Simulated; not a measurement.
Gd2O3:

```
Gd O
1.0
     3.72853    0.00000    0.00000
    -1.86426    3.22900    0.00000
     0.00000    0.00000    5.89413
Gd O
2 3
Direct
  0.33333 0.66667 0.24788
  0.66667 0.33333 0.75212
  0.33333 0.66667 0.64569
  0.66667 0.33333 0.35431
  0.00000 0.00000 0.00000
```

The cell comes from a database or a generator and needn't be the stable form of this composition.

Program: an electronic-structure code. Alike in all runs: task band structure; potentials or basis built-in PAW; spin collinear, ferromagnetic start; cell as given; k mesh 8 × 8 × 5; smearing fermi-dirac 0.05 eV.

Question: Order these runs on this cell by their band gap on the k mesh, lowest first.
A. level r2SCAN; cutoff (eV) 500
B. level PBE; cutoff (eV) 420
C. level LDA; cutoff (eV) 420

Answer: C (2.80 eV), B (2.96 eV), A (4.19 eV).

Caveats: spin-orbit coupling is left out, which moves the levels of the heavy elements; without U or exact exchange the f levels are misplaced, which can shift volumes; the magnetic or orbital state may not be the lowest (some runs); the k mesh misses the band edges, so the gap on the mesh is wider than the one along the path (some runs).

Wall times with 5 atoms in the input: PBE band structure, 22 s; LDA band structure, 31 s; r2SCAN band structure, 58 s. They ran on one thread of Intel Xeon at 2.3 GHz. The times give a sense of scale, and aren't a controlled comparison. The hosts were shared, so the times are rough. The program was a development build.
